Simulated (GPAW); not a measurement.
# GdMg in GPAW: convergence with k mesh

Input of the first run (k mesh 2 × 2 × 2); the others differ in this setting and in those tied to it:

File run.py:

```python
from ase import Atoms
from ase.dft.bandgap import bandgap
from ase.io import write
from ase.units import GPa
from gpaw import GPAW, PW

atoms = Atoms(['Gd', 'Mg'],
              cell=[[3.824, 0.0, 0.0],
                    [0.0, 3.824, 0.0],
                    [0.0, 0.0, 3.824]],
              scaled_positions=[[0.0, 0.0, 0.0],
                                [0.5, 0.5, 0.5]],
              pbc=True)
atoms.set_initial_magnetic_moments([7.0, 0.0])

calc = GPAW(mode=PW(800),
            xc='MGGA_X_R2SCAN+MGGA_C_R2SCAN',
            kpts={'size': (2, 2, 2), 'gamma': True},
            occupations={'name': 'fermi-dirac', 'width': 0.05},
            nbands=28,
            convergence={'density': 1e-05, 'energy': 1e-05},
            maxiter=100,
            txt='gpaw.txt')
atoms.calc = calc
energy = atoms.get_potential_energy()
forces = atoms.get_forces()
stress = atoms.get_stress()
calc.write('gs.gpw')
write('result.traj', atoms)
print(f'Energy: {energy:.6f} eV')
print('Forces (eV/A):')
print(forces.round(4))
print('Stress (GPa):', (stress / GPa).round(3))
print('Moments:', calc.get_magnetic_moments().round(3))
print('Fermi level:', round(calc.get_fermi_level(), 4), 'eV')
print(f'Gap: {bandgap(calc)[0]:.4f} eV, direct: {bandgap(calc, direct=True)[0]:.4f} eV')
```

Potentials or basis: GPAW PAW data sets (gpaw-data 1.2.1), pw.

The run is started by

```bash
$ OMP_NUM_THREADS=1 python run.py
```

Hardware: 1 thread of Arm Neoverse V1, with other jobs on the host.

| k mesh | energy less the tightest run, at zero smearing (meV/atom) | pressure (GPa) | largest site moment (μB) | SCF cycles | CPU time (s) | peak memory (GiB) |
| --- | --- | --- | --- | --- | --- | --- |
| 2 × 2 × 2 | -249.05 | -0.80 | 7.23 | 19 | 66 | 0.98 |
| 3 × 3 × 3 | -0.61 | -1.06 | 7.02 | 22 | 78 | 0.97 |
| 4 × 4 × 4 | 36.66 | -0.16 | 7.07 | 22 | 160 | 0.99 |
| 5 × 5 × 5 | -11.61 | 0.47 | 7.14 | 21 | 150 | 0.99 |
| 6 × 6 × 6 | -9.13 | 0.39 | 7.12 | 23 | 300 | 1 |
| 8 × 8 × 8 | 0.00 | 0.35 | 7.13 | 22 | 500 | 1.1 |

Against the tightest run, the pressure stays within 0.1 GPa from 6 × 6 × 6 on; the largest site moment stays within 0.02 μB from 5 × 5 × 5 on. Not settled before the last step: the energy (to 1 meV/atom). Meshes of other sizes hit other points, so gaps and Fermi surfaces needn't settle smoothly. The tightest run that finished is the yardstick and may itself not be fully converged.

Caveat, for the tightest run too: one-centre terms of the f shell are cut off; the PAW data sets were made with another functional, which shifts forces and pressure a little; spin-orbit coupling is left out, which moves the levels of the heavy elements; without U or exact exchange the f levels are misplaced, which can shift volumes. The state reached can hang on the start; a lower one may exist.
